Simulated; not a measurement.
# Piezoelectric tensor of SiO₂

Theory: DFT LDA, scalar-relativistic, plane waves, PAW. Settings: 420 eV plane-wave cutoff, Γ-centred 6×6×6 mesh, fixed occupations. No spin polarisation.

Relaxed structure:
```yaml
crystal:
  lattice:
    - [3.96199, 2.28745, 2.60652]
    - [-3.96199, 2.28745, 2.60652]
    - [0.00000, -4.57491, 2.60652]
  atoms:
    - { symbol: Si, position: [0.71536, 0.28464, 0.50000] }
    - { symbol: Si, position: [0.50000, 0.71536, 0.28464] }
    - { symbol: Si, position: [0.28464, 0.50000, 0.71536] }
    - { symbol: O, position: [0.30902, 0.69098, 0.50000] }
    - { symbol: O, position: [0.50000, 0.30902, 0.69098] }
    - { symbol: O, position: [0.69098, 0.50000, 0.30902] }
    - { symbol: O, position: [0.00000, 0.33348, 0.66652] }
    - { symbol: O, position: [0.66652, 0.00000, 0.33348] }
    - { symbol: O, position: [0.33348, 0.66652, 0.00000] }
```

Give the clamped-ion proper piezoelectric stress tensor e_iJ (C/m², Voigt columns xx yy zz yz xz xy).

Answers

```
x   -0.233  0.233  0.000  0.037  0.000  0.000
y    0.000  0.000  0.000  0.000 -0.037  0.233
z    0.000  0.000  0.000  0.000  0.000  0.000
```
Signs follow the orientation of the cell as given.

This form isn't the usual stable structure of the compound.

Cost: 1 run of about 8 core-minutes, on Arm Neoverse V1 (shared hosts).